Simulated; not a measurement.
# SrBi₂O₆: relaxation

Run with:

```bash
dft run input.yaml --threads 2 --pin off --max-ram 3584MiB --backend cpu --events-out ev --progress --plain --runs-dir out
```

input.yaml:

```yaml
crystal:
  lattice:
    - [5.60420588, 0.0, 0.0]
    - [-2.80210294, 4.8533843, 0.0]
    - [0.0, 0.0, 5.401303]
  atoms:
    - { symbol: Sr, position: [0.0, 0.0, 0.0] }
    - { symbol: Bi, position: [0.33333, 0.66667, 0.5] }
    - { symbol: Bi, position: [0.66667, 0.33333, 0.5] }
    - { symbol: O, position: [0.6278, 0.0, 0.2764] }
    - { symbol: O, position: [0.0, 0.6278, 0.2764] }
    - { symbol: O, position: [0.3722, 0.3722, 0.2764] }
    - { symbol: O, position: [0.0, 0.3722, 0.7236] }
    - { symbol: O, position: [0.3722, 0.0, 0.7236] }
    - { symbol: O, position: [0.6278, 0.6278, 0.7236] }
  symmetry: { tolerance: 0.0003 }
kpoints:
  mp_grid: { grid: [5, 5, 5], shift: [0, 0, 0] }
magnetization:
  spin_polarized: false
scf:
  occupations: { method: fermi_dirac }
  lower_state_search: "off"
hamiltonian:
  pseudopotentials: { kind: paw }
  xc: pbe
basis:
  ecutwfc: 420
  fft_grid_basis: typed
relax:
  max_steps: 80
output:
  forces: true
  stress: true
  eigenvalues: true
  bader: true
  populations: true
  elf: true
  write_potential: true
  volumetric_format: npy
  dos:
    e_range: [-12, 8]
    de: 0.05
    projected: { site_lists: { Bi: [Bi], O: [O], Sr: [Sr] } }
  write_density: true
checkpoint:
  read: saved_state
```

Origin of the cell: a database entry, scaled a little.

The smearing width isn't typed, so it takes its default of 0.1 eV.

The saved state is a converged single point of the same cell.

Steps:

| step | ΔF (meV/atom) | max force component (eV/Å) | SCF iterations | step was |
| --- | --- | --- | --- | --- |
| 1 | 0.0 | 0.209 | 6 | accepted |
| 2 | -1.0 | 0.103 | 5 | accepted |
| 3 | -1.3 | 0.001 | 5 | accepted |
| 4 | -1.3 | 0.001 | 2 | accepted |

Step 1, with forces in eV/Å:

```xyz
9
Lattice="5.604 0.000 0.000 -2.802 4.853 0.000 0.000 0.000 5.401" Properties=species:S:1:pos:R:3:forces:R:3 pbc="T T T" step=1
Sr    0.000    0.000    0.000    0.000    0.000    0.000
Bi    0.000    3.236    2.701    0.000    0.000    0.000
Bi    2.802    1.618    2.701    0.000    0.000    0.000
O     3.518    0.000    1.493   -0.026    0.000    0.209
O    -1.759    3.047    1.493    0.013   -0.022    0.209
O     1.043    1.806    1.493    0.013    0.022    0.209
O    -1.043    1.806    3.908   -0.013    0.022   -0.209
O     2.086    0.000    3.908    0.026    0.000   -0.209
O     1.759    3.047    3.908   -0.013   -0.022   -0.209
```

Step 2, with forces in eV/Å:

```xyz
9
Lattice="5.604 0.000 0.000 -2.802 4.853 0.000 0.000 0.000 5.401" Properties=species:S:1:pos:R:3:forces:R:3 pbc="T T T" step=2
Sr    0.000    0.000    0.000    0.000    0.000    0.000
Bi    0.000    3.236    2.701    0.000    0.000    0.000
Bi    2.802    1.618    2.701    0.000    0.000    0.000
O     3.540    0.000    1.525    0.010    0.000   -0.103
O    -1.770    3.065    1.525   -0.005    0.008   -0.103
O     1.032    1.788    1.525   -0.005   -0.008   -0.103
O    -1.032    1.788    3.877    0.005   -0.008    0.103
O     2.065    0.000    3.877   -0.010    0.000    0.103
O     1.770    3.065    3.877    0.005    0.008    0.103
```

Step 4, with forces in eV/Å:

```xyz
9
Lattice="5.604 0.000 0.000 -2.802 4.853 0.000 0.000 0.000 5.401" Properties=species:S:1:pos:R:3:forces:R:3 pbc="T T T" step=4
Sr    0.000    0.000    0.000    0.000    0.000    0.000
Bi    0.000    3.236    2.701    0.000    0.000    0.000
Bi    2.802    1.618    2.701    0.000    0.000    0.000
O     3.532    0.000    1.514   -0.001    0.000    0.000
O    -1.766    3.059    1.514    0.001   -0.001    0.000
O     1.036    1.794    1.514    0.001    0.001    0.000
O    -1.036    1.794    3.887   -0.001    0.001    0.000
O     2.072    0.000    3.887    0.001    0.000    0.000
O     1.766    3.059    3.887   -0.001   -0.001    0.000
```

```yaml
Free_energy_lowered_by: 1.3 meV/atom
Final_pressure: 1.57 GPa
Relaxation_steps_listed: 4
Gap_on_the_mesh: 1.28 eV
```

Caveats: no spin-orbit coupling, though heavy elements are present; the SCF threshold is looser than advised for a stress; the relaxation held the start's symmetry, so the end may be a saddle point.

It ran for 75 s on 2 threads of Arm Neoverse N1, with other jobs on the host, peak memory 0.49 GiB, from a saved density.
